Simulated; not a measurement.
# Ce, fcc: geometry optimisation

Level of theory: DFT, PBEsol, plane waves (420 eV) with PAW, scalar-relativistic. (PAW data from PBE, frozen cores regenerated.)

k-point mesh 11×11×11, Fermi-Dirac smearing 0.1 eV, no spin polarisation. Cell and atoms relax.

Starting structure:

```yaml
crystal:
  lattice:
    - [0.00000, 2.58060, 2.58060]
    - [2.58060, 0.00000, 2.58060]
    - [2.58060, 2.58060, 0.00000]
  atoms:
    - { symbol: Ce, position: [0.00000, 0.00000, 0.00000] }
```

The pressure at the start is -7.7 GPa. By how much does the volume change?

From 34.37 to 24.21 Å³ per atom, -29.6 %. The final cell has a = 4.592 Å.

How much energy does the relaxation gain?

329.7 meV per atom.

Path of the relaxation (the plane waves are chosen anew near the end, which can shift the energy a little):

```json
{"step": "0", "E − E(final) (meV/atom)": "329.75", "V (Å³/atom)": "34.371", "P (GPa)": "-7.73", "max force (eV/Å)": "0.000"}
{"step": "1", "E − E(final) (meV/atom)": "119.61", "V (Å³/atom)": "29.585", "P (GPa)": "-6.00", "max force (eV/Å)": "0.000"}
{"step": "2", "E − E(final) (meV/atom)": "5.68", "V (Å³/atom)": "25.266", "P (GPa)": "-1.78", "max force (eV/Å)": "0.000"}
{"step": "3", "E − E(final) (meV/atom)": "0.48", "V (Å³/atom)": "23.800", "P (GPa)": "0.82", "max force (eV/Å)": "0.000"}
{"step": "4", "E − E(final) (meV/atom)": "-0.52", "V (Å³/atom)": "24.245", "P (GPa)": "-0.06", "max force (eV/Å)": "0.000"}
{"step": "5", "E − E(final) (meV/atom)": "-0.53", "V (Å³/atom)": "24.213", "P (GPa)": "0.00", "max force (eV/Å)": "0.000"}
{"step": "6", "E − E(final) (meV/atom)": "0.00", "V (Å³/atom)": "24.213", "P (GPa)": "0.00", "max force (eV/Å)": "0.000"}
```

Spin polarisation is off here; a magnetic state may lie lower.

With an open f shell the SCF can settle in more than one state.

Semilocal functionals give the collapsed, α-like volume of cerium.

Run time: the PBEsol relaxation behind this took 2.6 s (wall time) on 4 threads (processor not recorded). The program was a development build.
